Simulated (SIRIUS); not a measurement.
# AlP (F-43m) in SIRIUS: reference runs

Reference runs on AlP: the cell as given.

Program: SIRIUS 7.12.0. These are calculated values, not measurements. Logs are shortened: lines on timing, memory, paths and dates and some standing lists are left out, and cuts for length are marked. The log counts tension as positive stress, the text compression.

**Experimental background.**

From a printed reference work, data compilation, for a bulk crystal of AlP at 4.2 K: band gap 2.505 eV (indirect).

The results are compared with them further down.

**1. The crystal as given**

It takes space group F-43m (No. 216, cubic). Conventional cell: a = 5.451 Å, b = 5.451 Å, c = 5.451 Å, α = 90.00°, β = 90.00°, γ = 90.00°. Around P (site symmetry -43m) lie 4 Al at 2.36 Å. Al (site symmetry -43m) has 4 P at 2.36 Å as nearest neighbours.

**2. Single point, PBE**

sirius.json

```json
{
  "control": {
    "processing_unit": "cpu",
    "std_evp_solver_name": "lapack",
    "gen_evp_solver_name": "lapack",
    "verbosity": 2,
    "print_forces": true,
    "ortho_rf": true,
    "use_second_variation": true,
    "rmt_max": 3.0,
    "num_bands_to_print": 19,
    "save_wf": true
  },
  "parameters": {
    "electronic_structure_method": "full_potential_lapwlo",
    "xc_functionals": ["XC_GGA_X_PBE", "XC_GGA_C_PBE"],
    "core_relativity": "dirac",
    "valence_relativity": "iora",
    "num_fv_states": 19,
    "smearing": "fermi_dirac",
    "smearing_width": 0.0018374661,
    "pw_cutoff": 20,
    "gk_cutoff": 3.63,
    "lmax_apw": 10,
    "lmax_rho": 8,
    "lmax_pot": 8,
    "num_mag_dims": 0,
    "auto_rmt": 0,
    "ngridk": [8, 8, 8],
    "shiftk": [0, 0, 0],
    "num_dft_iter": 80,
    "energy_tol": 1e-07,
    "density_tol": 1e-05,
    "use_symmetry": true
  },
  "settings": {"tol_ne": 1e-10},
  "iterative_solver": {"type": "exact"},
  "mixer": {"type": "anderson", "beta": 0.5, "max_history": 8},
  "unit_cell": {
    "lattice_vectors": [[0.0, 5.1504485527, 5.1504485527], [5.1504485527, 0.0, 5.1504485527], [5.1504485527, 5.1504485527, 0.0]],
    "atom_types": ["Al", "P"],
    "atom_files": {"Al": "Al.json", "P": "P.json"},
    "atoms": {"Al": [[0.0, 0.0, 0.0]], "P": [[0.75, 0.75, 0.75]]}
  }
}
```

Al.json

```json
{
  "name": "aluminium",
  "symbol": "Al",
  "number": 13,
  "mass": 26.9815386,
  "rmin": 1e-06,
  "rmt": 2.15,
  "nrmt": 800,
  "rinf": 20.43,
  "core": "1s",
  "valence": [
    {"basis": [{"enu": -0.03, "dme": 0, "n": 0, "auto": 0}, {"enu": -0.03, "dme": 1, "n": 0, "auto": 0}]},
    {"l": 0, "n": 1, "basis": [{"enu": 0.0273, "dme": 0, "n": 0, "auto": 0}]},
    {"l": 1, "n": 2, "basis": [{"enu": 0.07, "dme": 0, "n": 0, "auto": 0}]},
    {"l": 2, "n": 3, "basis": [{"enu": 0.07, "dme": 0, "n": 0, "auto": 0}]},
    {"l": 3, "n": 4, "basis": [{"enu": 0.07, "dme": 0, "n": 0, "auto": 0}]}
  ],
  "lo": [
    {
      "l": 0,
      "basis": [{"enu": 0.0273, "dme": 0, "n": 0, "auto": 0}, {"enu": 0.0273, "dme": 1, "n": 0, "auto": 0}]
    },
    {
      "l": 0,
      "basis": [{"enu": -3.775, "dme": 0, "n": 2, "auto": 1}, {"enu": -3.775, "dme": 1, "n": 2, "auto": 1}]
    },
    {
      "l": 0,
      "basis": [{"enu": -3.775, "dme": 1, "n": 2, "auto": 1}, {"enu": 0.0273, "dme": 0, "n": 0, "auto": 0}]
    },
    {
      "l": 0,
      "basis": [{"enu": 0.0273, "dme": 0, "n": 0, "auto": 0}, {"enu": 3.4887, "dme": 0, "n": 0, "auto": 0}]
    },
    {"l": 1, "basis": [{"enu": 0.07, "dme": 0, "n": 0, "auto": 0}, {"enu": 0.07, "dme": 1, "n": 0, "auto": 0}]},
    {
      "l": 1,
      "basis": [{"enu": -2.3897, "dme": 0, "n": 2, "auto": 1}, {"enu": -2.3897, "dme": 1, "n": 2, "auto": 1}]
    },
    {
      "l": 1,
      "basis": [{"enu": -2.3897, "dme": 1, "n": 2, "auto": 1}, {"enu": 0.07, "dme": 0, "n": 0, "auto": 0}]
    },
    {"l": 1, "basis": [{"enu": 0.07, "dme": 0, "n": 0, "auto": 0}, {"enu": 4.0505, "dme": 0, "n": 0, "auto": 0}]},
    {"l": 2, "basis": [{"enu": 0.07, "dme": 0, "n": 0, "auto": 0}, {"enu": 0.07, "dme": 1, "n": 0, "auto": 0}]},
    {"l": 2, "basis": [{"enu": 0.07, "dme": 1, "n": 0, "auto": 0}, {"enu": 0.07, "dme": 2, "n": 0, "auto": 0}]},
    {"l": 2, "basis": [{"enu": 0.07, "dme": 0, "n": 0, "auto": 0}, {"enu": 3.4448, "dme": 0, "n": 0, "auto": 0}]},
    {"l": 3, "basis": [{"enu": 0.07, "dme": 0, "n": 0, "auto": 0}, {"enu": 0.07, "dme": 1, "n": 0, "auto": 0}]}
  ],
  "free_atom": [... radial grid and density of the free atom, the start of the SCF ...]
}
```

P.json

```json
{
  "name": "phosphorus",
  "symbol": "P",
  "number": 15,
  "mass": 30.973762,
  "rmin": 1e-06,
  "rmt": 2.15,
  "nrmt": 800,
  "rinf": 15.16,
  "core": "1s",
  "valence": [
    {"basis": [{"enu": -0.03, "dme": 0, "n": 0, "auto": 0}, {"enu": -0.03, "dme": 1, "n": 0, "auto": 0}]},
    {"l": 0, "n": 1, "basis": [{"enu": -0.0345, "dme": 0, "n": 0, "auto": 0}]},
    {"l": 1, "n": 2, "basis": [{"enu": 0.07, "dme": 0, "n": 0, "auto": 0}]},
    {"l": 2, "n": 3, "basis": [{"enu": 0.07, "dme": 0, "n": 0, "auto": 0}]},
    {"l": 3, "n": 4, "basis": [{"enu": 0.07, "dme": 0, "n": 0, "auto": 0}]}
  ],
  "lo": [
    {
      "l": 0,
      "basis": [{"enu": -0.0345, "dme": 0, "n": 0, "auto": 0}, {"enu": -0.0345, "dme": 1, "n": 0, "auto": 0}]
    },
    {
      "l": 0,
      "basis": [{"enu": -0.0345, "dme": 1, "n": 0, "auto": 0}, {"enu": -0.0345, "dme": 2, "n": 0, "auto": 0}]
    },
    {
      "l": 0,
      "basis": [{"enu": -6.0806, "dme": 0, "n": 2, "auto": 1}, {"enu": -6.0806, "dme": 1, "n": 2, "auto": 1}]
    },
    {
      "l": 0,
      "basis": [{"enu": -0.0345, "dme": 0, "n": 0, "auto": 0}, {"enu": 2.5615, "dme": 0, "n": 0, "auto": 0}]
    },
    {"l": 1, "basis": [{"enu": 0.07, "dme": 0, "n": 0, "auto": 0}, {"enu": 0.07, "dme": 1, "n": 0, "auto": 0}]},
    {
      "l": 1,
      "basis": [{"enu": -4.2988, "dme": 0, "n": 2, "auto": 1}, {"enu": -4.2988, "dme": 1, "n": 2, "auto": 1}]
    },
    {
      "l": 1,
      "basis": [{"enu": -4.2988, "dme": 1, "n": 2, "auto": 1}, {"enu": 0.07, "dme": 0, "n": 0, "auto": 0}]
    },
    {"l": 1, "basis": [{"enu": 0.07, "dme": 0, "n": 0, "auto": 0}, {"enu": 4.0505, "dme": 0, "n": 0, "auto": 0}]},
    {"l": 2, "basis": [{"enu": 0.07, "dme": 0, "n": 0, "auto": 0}, {"enu": 0.07, "dme": 1, "n": 0, "auto": 0}]},
    {"l": 2, "basis": [{"enu": 0.07, "dme": 1, "n": 0, "auto": 0}, {"enu": 0.07, "dme": 2, "n": 0, "auto": 0}]},
    {"l": 2, "basis": [{"enu": 0.07, "dme": 0, "n": 0, "auto": 0}, {"enu": 3.4448, "dme": 0, "n": 0, "auto": 0}]},
    {"l": 3, "basis": [{"enu": 0.07, "dme": 0, "n": 0, "auto": 0}, {"enu": 0.07, "dme": 1, "n": 0, "auto": 0}]}
  ],
  "free_atom": [... radial grid and density of the free atom, the start of the SCF ...]
}
```

sirius_start.json

```json
{
  "control": {
    "processing_unit": "cpu",
    "std_evp_solver_name": "lapack",
    "gen_evp_solver_name": "lapack",
    "verbosity": 1,
    "print_forces": false,
    "ortho_rf": true,
    "use_second_variation": true,
    "rmt_max": 3.0,
    "num_bands_to_print": 19,
    "save_wf": false
  },
  "parameters": {
    "electronic_structure_method": "full_potential_lapwlo",
    "xc_functionals": ["XC_LDA_X", "XC_LDA_C_PW"],
    "core_relativity": "dirac",
    "valence_relativity": "iora",
    "num_fv_states": 19,
    "smearing": "fermi_dirac",
    "smearing_width": 0.0055123983,
    "pw_cutoff": 20,
    "gk_cutoff": 2.9,
    "lmax_apw": 10,
    "lmax_rho": 8,
    "lmax_pot": 8,
    "num_mag_dims": 0,
    "auto_rmt": 0,
    "ngridk": [3, 3, 3],
    "shiftk": [0, 0, 0],
    "num_dft_iter": 30,
    "energy_tol": 0.01,
    "density_tol": 0.05,
    "use_symmetry": true
  },
  "settings": {"tol_ne": 1e-10},
  "iterative_solver": {"type": "exact"},
  "mixer": {"type": "anderson", "beta": 0.5, "max_history": 8},
  "unit_cell": {
    "lattice_vectors": [[0.0, 5.1504485527, 5.1504485527], [5.1504485527, 0.0, 5.1504485527], [5.1504485527, 5.1504485527, 0.0]],
    "atom_types": ["Al", "P"],
    "atom_files": {"Al": "Al.json", "P": "P.json"},
    "atoms": {"Al": [[0.0, 0.0, 0.0]], "P": [[0.75, 0.75, 0.75]]}
  }
}
```

Potentials or basis: all-electron FP-LAPW, apw+lo standard.

On the command line:

```bash
$ OMP_NUM_THREADS=1 sirius.scf --input=sirius_start.json --output=start.json
$ OMP_NUM_THREADS=1 sirius.scf --input=sirius.json --output=output.json --task=1
```

Log:

```text
[info] SIRIUS version : 7.12.0
[info] number of MPI ranks           : 1
[info] MPI grid                      : 1 1
[info] maximum number of OMP threads : 1
[fft] FFT context for density and potential
[fft] =====================================
[fft]   plane wave cutoff                     : 20
[fft]   grid size                             : 50 50 50   total : 125000
[fft]   grid limits                           : -24 25   -24 25   -24 25
[fft]   number of G-vectors within the cutoff : 36853
[fft]   number of G-shells                    : 986
[fft] FFT context for coarse grid
[fft] =====================================
[fft]   plane wave cutoff                     : 7.26
[fft]   grid size                             : 20 20 20   total : 8000
[fft]   grid limits                           : -9 10   -9 10   -9 10
[fft]   number of G-vectors within the cutoff : 1807
[fft]   number of G-shells                    : 70
[unit cell] lattice vectors
[unit cell]   a1 :       0.0000000000      5.1504485527      5.1504485527
[unit cell]   a2 :       5.1504485527      0.0000000000      5.1504485527
[unit cell]   a3 :       5.1504485527      5.1504485527      0.0000000000
[unit cell] reciprocal lattice vectors
[unit cell]   b1 :      -0.6099648645      0.6099648645      0.6099648645
[unit cell]   b2 :       0.6099648645     -0.6099648645      0.6099648645
[unit cell]   b3 :       0.6099648645      0.6099648645     -0.6099648645
[unit cell] unit cell volume :       273.25313665 [a.u.^3]
[unit cell] 1/sqrt(omega)    :         0.06049471
[unit cell] MT volume        :        83.25953570 (30.47%)
[unit cell] IT volume        :       189.99360095 (69.53%)
[unit cell] number of atom types : 2
[unit cell] type id : 0 symbol : Al mt_radius :   2.150000 num_atoms : 1
[unit cell] type id : 1 symbol :  P mt_radius :   2.150000 num_atoms : 1
[unit cell] total number of atoms : 2
[unit cell] number of symmetry classes : 2
[unit cell] atom id  type id  class id             position                      vector_field
[unit cell] ------------------------------------------------------------------------------------------
[unit cell]      0        0        0      0.00000   0.00000   0.00000      0.00000   0.00000   0.00000
[unit cell]      1        1        1      0.75000   0.75000   0.75000      0.00000   0.00000   0.00000
[unit cell] atom id         position (Cartesian, a.u.)
[unit cell] ---------------------------------------------
[unit cell]      0       0.000000    0.000000    0.000000
[unit cell]      1       7.725673    7.725673    7.725673
[unit cell] class id : 0 atom id : 0
[unit cell] class id : 1 atom id : 1
[unit cell] minimum bond length:     4.460419
[... 334 lines left out ...]
[diagonalize] ik:   27   -5.980332   -4.160474   -4.160474   -4.160474   -3.612360   -2.196134   -2.196126   -2.196126   -0.184486   -0.037679    0.053855    0.059303    0.249161    0.283754    0.470508    0.483992    0.565739    0.590036    0.638748
[diagonalize] ik:   28   -5.980332   -4.160475   -4.160475   -4.160475   -3.612361   -2.196134   -2.196131   -2.196130   -0.183554   -0.029305    0.034477    0.047789    0.310593    0.370875    0.377521    0.386835    0.568010    0.590031    0.642505
[generate_core_charge_density] atom class : 0
[generate_core_charge_density]   n,l,k : 1 0 1  energy :         -55.17278498
[generate_core_charge_density] atom class : 1
[generate_core_charge_density]   n,l,k : 1 0 1  energy :         -76.17805849
[find] Total energy                   :    -584.96685403 (Ha),   -1169.93370807 (Ry)
[find] iteration : 1, RMS (target) : 8.3437e-02 (1.0000e-05) , energy difference (target) : 1.1433e-05 (1.0000e-07)
[find] Total energy                   :    -584.96683870 (Ha),   -1169.93367740 (Ry)
[find] iteration : 2, RMS (target) : 5.3539e-03 (1.0000e-05) , energy difference (target) : 1.5334e-05 (1.0000e-07)
[find] Total energy                   :    -584.96684204 (Ha),   -1169.93368407 (Ry)
[find] iteration : 3, RMS (target) : 8.6482e-04 (1.0000e-05) , energy difference (target) : -3.3366e-06 (1.0000e-07)
[find] Total energy                   :    -584.96684289 (Ha),   -1169.93368577 (Ry)
[find] iteration : 4, RMS (target) : 1.3399e-04 (1.0000e-05) , energy difference (target) : -8.4872e-07 (1.0000e-07)
[... 13 lines left out ...]
[find] valence_eval_sum               :     -57.38078528
[find] core_eval_sum                  :    -262.65366348
[find] kinetic energy                 :     586.53411962
[find] enuc                           :    -703.38636861
[find] <rho|V^{XC}>                   :     -54.06700510
[find] <rho|E^{XC}>                   :     -41.86380139
[find] <mag|B^{XC}>                   :       0.00000000
[find] <rho|V^{H}>                    :    -852.50156328
[find] smearing (-TS)                 :      -0.00000000
[find] SCF correction                 :      -0.00001097
[find] Total energy                   :    -584.96684298 (Ha),   -1169.93368597 (Ry)
[find] Free energy (E-TS)             :    -584.96684298 (Ha),   -1169.93368597 (Ry)
[find] band gap (eV)                  :       1.57320784
[find] Efermi                         :       0.18187134
[find] iteration : 6, RMS (target) : 2.3361e-06 (1.0000e-05) , energy difference (target) : -2.7671e-10 (1.0000e-07)
[find] converged after 7 SCF iterations!
[find] Charges and magnetic moments
[find] --------------------------------------------------------------------------------
[find] atom      charge    core leakage
[find] --------------------------------------------------------------------------------
[find]    0   11.183591    0.000000e+00
[find]    1   13.338497    0.000000e+00
[find] total core leakage    : 0.00000000e+00
[find] interstitial charge   : 3.477912
[find] total charge          : 28.000000
[find] Energy
[find] --------------------------------------------------------------------------------
[find] valence_eval_sum               :     -57.38078528
[find] core_eval_sum                  :    -262.65366348
[find] kinetic energy                 :     586.53411962
[find] enuc                           :    -703.38636861
[find] <rho|V^{XC}>                   :     -54.06700510
[find] <rho|E^{XC}>                   :     -41.86380139
[find] <mag|B^{XC}>                   :       0.00000000
[find] <rho|V^{H}>                    :    -852.50156328
[find] smearing (-TS)                 :      -0.00000000
[find] SCF correction                 :      -0.00001097
[find] Total energy                   :    -584.96684298 (Ha),   -1169.93368597 (Ry)
[find] Free energy (E-TS)             :    -584.96684298 (Ha),   -1169.93368597 (Ry)
[find] band gap (eV)                  :       1.57320784
[find] Efermi                         :       0.18187134
[ground_state]
[ground_state] ==== total Forces in Ha/bohr =====
[ground_state] atom:    0, force:      -0.0000000      0.0000000     -0.0000000
[ground_state] atom:    1, force:       0.0000000     -0.0000000      0.0000000
[ground_state] ==== contribution from density =====
[ground_state] atom:    0, force:       0.0000000      0.0000000     -0.0000000
[ground_state] atom:    1, force:       0.0000000     -0.0000000      0.0000000
[ground_state] ==== contribution from Hartree potential =====
[ground_state] atom:    0, force:      -0.0000000      0.0000000      0.0000000
[ground_state] atom:    1, force:       0.0000000      0.0000000      0.0000000
[ground_state] ==== contribution from IBS =====
[ground_state] atom:    0, force:       0.0000000      0.0000000      0.0000000
[ground_state] atom:    1, force:       0.0000000      0.0000000      0.0000000
```

Run time: 35 s. Hardware: 1 thread of Arm Neoverse V1, shared host; peak memory 0.41 GiB.

Results:

```
Free energy                                       : -15917.7587 eV
Band gap on the k mesh                            : 1.57 eV, indirect (least direct gap 3.35 eV)
All electrons inside the program's atomic spheres : P 13.34; Al 11.18 (radii Al 2.15, P 2.15 bohr)
```

Levels at points of the mesh, in eV from the valence-band top:
| k point | band 10 | band 11 | band 12 | band 13 | band 14 | band 15 |
| --- | --- | --- | --- | --- | --- | --- |
| (0.00, 0.00, 0.00) | 0.00 | 0.00 | 0.00 | 3.35 | 4.57 | 4.57 |
| (0.50, 0.00, 0.00) | -5.55 | -0.77 | -0.77 | 2.84 | 4.82 | 4.82 |
| (0.50, 0.50, 0.00) | -5.32 | -2.11 | -2.11 | 1.57 | 2.47 | 11.11 |

**3. How close it comes**

Step 2. Against the measured gap of AlP, 2.505 eV (indirect; 4.2 K; a printed reference work, data compilation), the calculated 1.57 eV is off by -0.93 eV. The value is that of PBE on a finite k mesh, which can miss the band edges, without temperature or zero-point motion. Semilocal functionals fall short of measured gaps as a rule.
